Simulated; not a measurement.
Method: DFT PBE, scalar-relativistic, plane waves, PAW. Settings: cutoff 420 eV, Γ-centred meshes no coarser than 0.19 Å⁻¹ for metals and 0.3 Å⁻¹ for insulators (2π included), Gaussian smearing.

Temperature and zero-point effects are left out. Larger cells and other orderings weren't all tried, so the list isn't exhaustive. For metals, differences of a few meV/atom aren't resolved. Weakly bound directions are ill-defined at this level, which has no dispersion term (TiS2 P-3m1, TiS2 R-3m). No run is spin-polarised.

6 distinct structures were compared, and only named types are asked about.

Task: Which is lower for TiS₂, the cadmium chloride or the cuprite structure, and by how much?

Result: The cadmium chloride structure, by 398 meV/atom. It takes 23.1 Å³/atom against 24.1.

Task: Which is lower for TiS₂, the cuprite or the cadmium iodide structure, and by how much?

Result: The cadmium iodide structure, by 399 meV/atom. It takes 22.1 Å³/atom against 24.1.

Cost: 10 of the runs behind this (PBE cell relaxation; inputs of 3 to 32 atoms) needed 6.5 s to 4.6 min of wall time each (median 71 s), on 1 to 4 threads of various Arm Neoverse and Intel Xeon processors (where recorded). Some hosts were shared with other jobs. The program was a development build.
